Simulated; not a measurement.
Convergence of ZrS

```
Zr S
1.0
     0.00000    2.62500    2.62500
     2.62500    0.00000    2.62500
     2.62500    2.62500    0.00000
Zr S
1 1
Direct
  0.00000 0.00000 0.00000
  0.50000 0.50000 0.50000
```

Atom numbers follow the list: Zr1, S2.

The cell is COD entry 9008781, as deposited and not checked against the literature; nothing was relaxed. It differs from other determinations.

Theory: DFT, PBE, all-electron LAPW, scalar-relativistic.

The runs use a Γ-centred 9×9×9 k mesh, Fermi–Dirac smearing of 0.03 eV, basis error target 0.5 meV/atom, no spin polarisation. One setting is then changed at a time.

```csv
k mesh,free energy less the base's (meV/atom),P (GPa),cutoff chosen (eV)
9×9×9 (base),0.0,-1.66,229
3×3×3,95.5,0.25,229
4×4×4,-11.9,-2.03,229
7×7×7,-6.4,-1.54,229
13×13×13,-5.0,-1.64,229
```

Timing: 5 timed runs behind this (inputs of 2 atoms) needed 0.92 to 9.5 s of wall time each (median 1.6 s), on one thread of AMD EPYC 9R45 (Zen 5), where recorded. Some hosts were shared, so the times are rough. The program was a development build.
